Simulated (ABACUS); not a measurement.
Crystal: TaP.

```xyz
4
Lattice="-1.6625 1.6625 5.7007 1.6625 -1.6625 5.7007 1.6625 1.6625 -5.7007" Properties=species:S:1:pos:R:3 pbc="T T T"
Ta    0.0000    0.0000    8.5463
Ta    1.6625    0.0000    5.6960
P     0.0000    0.0000    1.8974
P     0.0000    1.6625    4.7477
```

The cell is a database's computed one.

```yaml
Program: ABACUS 3.10.1
Task: single point
Functional: PBE
Potentials_or_basis: PseudoDojo NC SR 0.4.1 PBE standard
Cutoff: 789 eV
Density_cutoff: 3157 eV
Basis: plane waves
k_mesh: 11 × 11 × 11
Occupations: fermi-dirac, width 0.05 eV
Spin: no spin polarisation
```

On this cell: pressure 1.7 GPa; largest force 0.012 eV/Å; band gap on the k mesh none (metal or under the smearing width).

The same run follows on a disturbed copy (atoms moved at random, drawn with an rms of 0.05 Å):

```
CELL_PARAMETERS angstrom
-1.66250 1.66250 5.70070
1.66250 -1.66250 5.70070
1.66250 1.66250 -5.70070
ATOMIC_POSITIONS crystal
Ta 0.74030 0.76194 0.00133
Ta 0.49918 0.00353 0.49933
P 0.16011 0.16753 0.99772
P 0.90332 0.40759 0.48116
```

Q: What does the disturbed cell give?

A: The energy (extrapolated to zero smearing) moves by +10.8 meV/atom; pressure 2.1 GPa; largest force 0.823 eV/Å; band gap on the k mesh none (metal or under the smearing width).

Forces in eV/Å, atoms in the order of the input:
```
Ta  -0.679  0.208 -0.331
Ta  -0.147 -0.368 -0.622
P    0.224 -0.115  0.465
P    0.602  0.274  0.489
```

Stress tensor (GPa, compression positive):
```
1.53 0.05 0.41
0.05 1.84 0.19
0.41 0.19 2.80
```

Caveats: there are fewer bands than atomic start orbitals, so a level may be missed at k points of high symmetry.

Of two timed runs behind this (PBE single point; inputs of 4 atoms), the shorter took 87 s of wall time and the longer 8.5 min, on 4 MPI ranks of AMD EPYC 9R14 (Zen 4). Launch command: `OMP_NUM_THREADS=1 mpirun -np 4 abacus > log`. The hosts were shared, so the times are rough.
